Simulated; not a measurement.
The cell is COD entry 1528370, as deposited and not checked against the literature; nothing was relaxed.

An input for Sr$_{2}$NCl and the output that it gave: DFT, PBEsol, all-electron LAPW, scalar-relativistic.

Command: `dft run input.yaml --threads 1 --pin off --max-ram 4096MiB --backend cpu --events-out ev --progress --plain --runs-dir out` The run took 120 s on 1 thread of Arm Neoverse V1 (shared host), peak memory 0.66 GiB.

```yaml
crystal:
  lattice:
    - [1.9442986176, 1.1225413302, 6.9659]
    - [-1.9442986176, 1.1225413302, 6.9659]
    - [0.0, -2.2450826605, 6.9659]
  atoms:
    - { symbol: Sr, position: [0.2308, 0.2308, 0.2308] }
    - { symbol: Sr, position: [0.7692, 0.7692, 0.7692] }
    - { symbol: "N", position: [0.5, 0.5, 0.5] }
    - { symbol: Cl, position: [0.0, 0.0, 0.0] }
kpoints:
  mp_grid: { grid: [9, 9, 9] }
  band_path:
    path:
      - [0.0, 0.0, 0.0]
      - [0.5, 0.5, 0.5]
      - [0.8160208667, 0.1839791333, 0.5]
      - [0.5, -0.1839791333, 0.1839791333]
      - [0.5, 0.0, 0.0]
      - [0.0, 0.0, 0.0]
      - [0.3419895667, -0.3419895667, 0.0]
      - [0.6580104333, 0.0, 0.3419895667]
      - [0.5, 0.0, 0.5]
    npoints: 14
scf:
  occupations: { method: fermi_dirac, width: 0.02 }
hamiltonian:
  xc: pbesol
  pseudopotentials: { kind: all_electron, lapw: { basis_error: 0.001 } }
output:
  forces: true
  stress: true
  eigenvalues: true
  populations: true
  dos: { projected: true, de: 0.2, e_range: [-14, 8] }
```

What the program printed:

```
Sr: projections on atomic orbitals take those of the free atom 1s2 2s2 2p6 3s2 3p6 3d10 4s2 4p6 5s2, of charge +0.00 (hamiltonian.pseudopotentials.projection_atoms)
N: projections on atomic orbitals take those of the free atom 1s2 2s2 2p3, of charge +0.00 (hamiltonian.pseudopotentials.projection_atoms)
Cl: projections on atomic orbitals take those of the free atom 1s2 2s2 2p6 3s2 3p5, of charge +0.00 (hamiltonian.pseudopotentials.projection_atoms)
LAPW: plane waves up to 7.280 Å⁻¹, error target 1.0e-3 eV per atom; small_component_spin mean_spin; N in spheres of 1.241 Å, 5 of its electrons in bands, Dirac shells []; Cl in spheres of 1.374 Å, 15 of its electrons in bands, Dirac shells []; Sr in spheres of 1.374 Å, 28 of its electrons in bands, Dirac shells []
Engine: dft
Pseudopotentials: kind: all_electron
Pseudopotential: Sr, LAPW, valence charge 28, Koelling and Harmon's equation, gaussian nucleus
Pseudopotential: N, LAPW, valence charge 5, Koelling and Harmon's equation, gaussian nucleus
Pseudopotential: Cl, LAPW, valence charge 15, Koelling and Harmon's equation, gaussian nucleus
Functional definition: PBEsol
  exchange = pbesol_x
  correlation = pbesol_c
Crystal: 4 atoms, lattice volume = 91.221 Å³
Basis set: ecut = 201.91028487858446 eV, 611 PW (Γ), FFT grids on a1−a3, a2−a3, a3, exchange–correlation at level 2
Bands: 46, of which v1, the nominal top of the filled ones, is band 38 counted from 1 (37 counted from 0)
Symmetry: 12 space group operations
Space group: R-3m (ITA 166), of the structure as read, at distance tolerance 4.5e-5 Å
k-points: 85 of 729
Non-local potential: Sr, projectors of the file, none
Non-local potential: N, projectors of the file, none
Non-local potential: Cl, projectors of the file, none
Initial density: superposition of atomic densities (chi_scale 0.1, normalization cell, long waves kept (reshape's long-wave potential 0.53 eV rms))
Initial wavefunctions: plane waves of lowest kinetic energy (no species holds an atomic orbital)
Functional: x = pbesol(κ = 0.804, μ = 0.12345679012345678), c = pbesol(β = 0.046)
iter 1 solved again at ethr=1.43e-2 eV; its pass at ethr=1.00e-1 eV (dr2=1.08e1 eV) is discarded
SCF iter   1: F=—  HF=-186968.910294 eV  |F-HF|=—  |Δ(HF+E_count)|=         —  Δρ=6.54e-2  dr2=1.08e1  ethr=1.43e-2  ⟨swp⟩=2.0  Hψ=23801  notcnv=0
preconditioner: auto → Resta (q_TF=auto, 2.647 Å⁻¹)  ε∞=2.8  [insulator: Δε(μ)=3.834 eV  Ē_g=15.464 eV  σ=0.020 eV  W_gap=1.00  n_scr=28 (ndim 8)  ℏωp=20.6 eV  f_vac=0.003  D(μ)=0.00/eV (n_scr^D=0)  ε∞_Penn≈2.8]
iter 2 solved again at ethr=1.26e-3 eV; its pass at ethr=1.43e-2 eV (dr2=9.57e-1 eV) is discarded
SCF iter   2: F=—  HF=-186965.890082 eV  |F-HF|=—  |Δ(HF+E_count)|=    3.02e0  Δρ=2.91e-2  dr2=9.57e-1  ethr=1.26e-3  ⟨swp⟩=2.0  Hψ=19659  notcnv=0
SCF iter   3: F=—  HF=-186964.497640 eV  |F-HF|=—  |Δ(HF+E_count)|=    1.39e0  Δρ=2.01e-2  dr2=1.26e0  ethr=1.26e-3  ⟨swp⟩=3.0  Hψ=11636  notcnv=0
SCF iter   4: F=—  HF=-186964.560360 eV  |F-HF|=—  |Δ(HF+E_count)|=         —  Δρ=2.34e-2  dr2=1.34e0  ethr=1.26e-3  ⟨swp⟩=3.9  Hψ=12050  notcnv=0
the basis was enlarged: its passes take 461.0 KiB over the memory plan, 1 of 1 planned eigensolver slots
SCF iter   5: F=—  HF=-186964.215160 eV  |F-HF|=—  |Δ(HF+E_count)|=   3.45e-1  Δρ=6.71e-3  dr2=9.21e-2  ethr=1.26e-3  ⟨swp⟩=3.0  Hψ=10607  notcnv=0
SCF iter   6: F=—  HF=-186964.186852 eV  |F-HF|=—  |Δ(HF+E_count)|=   2.83e-2  Δρ=1.03e-3  dr2=1.83e-3  ethr=1.21e-4  ⟨swp⟩=2.9  Hψ=12046  notcnv=0
SCF iter   7: F=—  HF=-186964.186222 eV  |F-HF|=—  |Δ(HF+E_count)|=   6.30e-4  Δρ=3.77e-4  dr2=3.02e-4  ethr=2.41e-6  ⟨swp⟩=2.0  Hψ=11233  notcnv=0
SCF iter   8: F=—  HF=-186964.186232 eV  |F-HF|=—  |Δ(HF+E_count)|=   1.00e-5  Δρ=7.20e-5  dr2=9.21e-6  ethr=3.97e-7  ⟨swp⟩=2.5  Hψ=11278  notcnv=0
SCF iter   9: F=—  HF=-186964.186220 eV  |F-HF|=—  |Δ(HF+E_count)|=   1.16e-5  Δρ=1.46e-5  dr2=3.21e-7  ethr=1.21e-8  ⟨swp⟩=3.0  Hψ=11424  notcnv=0
SCF iter  10: F=-186964.186220 eV  HF=-186964.186220 eV  |F-HF|=8.82e-9  |Δ(HF+E_count)|=   1.40e-8  Δρ=6.63e-6  dr2=7.35e-8  ethr=4.22e-10  ⟨swp⟩=3.0  Hψ=11614  notcnv=0
SCF 1 converged in 10 iterations: F = -186964.186220 eV  dr2 = 7.35e-8
NSCF: frozen V_eff on 113 k-points
SCF converged after 10 iterations
Free energy (F): -186964.186220 eV
Harris-Foulkes:  -186964.186220 eV  (|F-HF|=8.82e-9)
Internal energy: -186964.186220 eV  (E = F + TS)
E sigma→0 (E₀):  -186964.186220 eV
Fermi energy:    9.693386 eV
--- Per-component energies (eV) ---
  E_band       = -8046.095345
  E_kinetic    = 192135.266491
  E_xc         = -6553.179552
  E_electrostatic = -372546.273159  (all electrons and nuclei)
  E_smearing   = -0.000000  (= −TS)
  E_closure    = 0.000000  (closes the sum)
  E_atoms      = -186943.976596  (free atoms, spherical and without spin; not in F)
  Σ components = -186964.186220   (vs F -186964.186220, Δ=0.00e0)
  Basis errors (estimates in eV, not in F): energy 4.4e-4 per atom: plane waves 4.0e-4 (2.2e-4 summed), levels above the bands 3.0e-118, relativity 2.9e-8, radial functions 3.8e-5, core shells 1.0e-6; eigenvalues (radial functions only) 1.1e-5; not estimated: angular momenta, meshes, grids; target (lapw.basis_error) 1.0e-3; muffin-tin radii N 1.241 Å, Cl 1.374 Å, Sr 1.374 Å
--- Forces (eV/Å), atoms counted from 1 ---
  atom   1  Sr     0.00000000     0.00000000    -0.11900000
  atom   2  Sr     0.00000000    -0.00000000     0.11900000
  atom   3  N      0.00000000    -0.00000000     0.00000000
  atom   4  Cl    -0.00000000    -0.00000000     0.00000000
  max |Σ_I F_I| component: 3.16e-30 eV/Å
--- Stress (GPa, compression-positive) ---
       -1.435997       0.000000       0.000000
        0.000000      -1.435997      -0.000000
        0.000000      -0.000000      -0.752420
  P = ⅓ Tr σ = -1.2081 GPa (-12.081 kbar)
--- Band table (eV; the first three rows and the last of 85) ---
  k-point 0: bands = ["-317.0292", "-317.0292", "-239.6350", "-239.6350", "-239.6280", "-239.6280", "-239.6280", "-239.6280", "-237.9331", "-177.1485", "-177.1349", "-177.1349", "-111.8335", "-111.8335", "-111.8302", "-111.8302", "-111.8302", "-111.8302", "-111.8244", "-111.8244", "-111.8244", "-111.8244", "-24.9863", "-24.8916", "-8.2277", "-6.8854", "-6.8854", "-6.8723", "-6.8251", "-6.7894", "-6.7894", "-1.5786", "3.7640", "4.9326", "4.9326", "7.8644", "8.5918", "8.5918", "10.7256", "12.2637", "13.0413", "13.0413", "13.8721", "14.3139", "14.3139", "14.7554"]
  k-point 1: bands = ["-317.0292", "-317.0292", "-239.6350", "-239.6350", "-239.6280", "-239.6280", "-239.6280", "-239.6280", "-237.9331", "-177.1485", "-177.1349", "-177.1349", "-111.8335", "-111.8335", "-111.8302", "-111.8302", "-111.8302", "-111.8302", "-111.8244", "-111.8244", "-111.8244", "-111.8244", "-24.9791", "-24.8897", "-8.1691", "-7.0953", "-6.9894", "-6.9077", "-6.8324", "-6.7929", "-6.5910", "-1.5579", "3.8154", "4.7411", "4.8973", "7.9245", "8.3647", "8.6073", "11.2188", "12.4207", "12.7234", "13.3103", "13.7443", "14.2301", "14.3617", "14.9655"]
  k-point 2: bands = ["-317.0292", "-317.0292", "-239.6350", "-239.6350", "-239.6280", "-239.6280", "-239.6280", "-239.6280", "-237.9331", "-177.1485", "-177.1349", "-177.1349", "-111.8335", "-111.8335", "-111.8302", "-111.8302", "-111.8302", "-111.8302", "-111.8244", "-111.8244", "-111.8244", "-111.8244", "-24.9601", "-24.8854", "-8.0143", "-7.3659", "-7.1621", "-6.9584", "-6.8382", "-6.8069", "-6.4891", "-1.5046", "3.9143", "4.2795", "4.8088", "8.0606", "8.1862", "8.6463", "11.9151", "12.0637", "13.1724", "13.5513", "13.8512", "14.0126", "14.5377", "15.5108"]
  k-point 84: bands = ["-317.0292", "-317.0292", "-239.6350", "-239.6350", "-239.6280", "-239.6280", "-239.6280", "-239.6280", "-237.9331", "-177.1485", "-177.1349", "-177.1349", "-111.8335", "-111.8335", "-111.8302", "-111.8302", "-111.8302", "-111.8302", "-111.8244", "-111.8244", "-111.8244", "-111.8244", "-24.9768", "-24.8921", "-7.9814", "-7.5642", "-6.9220", "-6.9091", "-6.8400", "-6.7914", "-6.3467", "-1.5900", "3.8792", "4.7336", "4.9087", "7.5450", "8.4616", "8.5385", "11.8085", "12.6039", "12.8860", "13.4115", "13.6248", "13.9095", "14.7743", "14.9152"]
--- Löwdin populations: 4 sites ---
  site symbol       q [e]
     0     Sr     36.4494
     1     Sr     36.4494
     2      N      8.7197
     3     Cl     17.6901
  spilling = 0.006913 (of n_electrons = 100.000000)
```
